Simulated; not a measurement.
Runs of the program on Pt. Symmetry: Fm-3m, No. 225, cubic system. The conventional cell has a = 3.922 Å, b = 3.922 Å, c = 3.922 Å, α = 90.00°, β = 90.00°, γ = 90.00°. Pt (site symmetry m-3m) has 12 Pt at 2.77 Å as nearest neighbours.

| task | level | cutoff (eV) | pressure (GPa) | V0 of scaled cells (Å³/atom) | B0 (GPa) |
| --- | --- | --- | --- | --- | --- |
| equation of state | LDA | - | - | 14.77 | 306 |
| band structure | PBE | 270 | 10.2 | - | - |
| band structure | r2SCAN | 270 | 4.2 | - | - |
| band structure | PBEsol | 270 | (b) | - | - |
| band structure | LDA | 270 | -6.0 | - | - |
| equation of state | r2SCAN | - | - | (a) | 271 |

Alike in all rows: potentials or basis all-electron LAPW, scalar-relativistic; no spin polarisation; cell as given; k mesh 12 × 12 × 12; smearing fermi-dirac 0.05 eV; basis error allowed 0.001 eV/atom.

**Question.** Estimate the missing entries.

**Answer.** (a) 15.31; (b) -0.6.

Time and hardware: 6 timed runs behind this took 12 s to 2.5 min of wall time each (median 14 s), on one thread of Arm Neoverse N1 or Arm Neoverse V1. The hosts were shared, and the program was a development build.
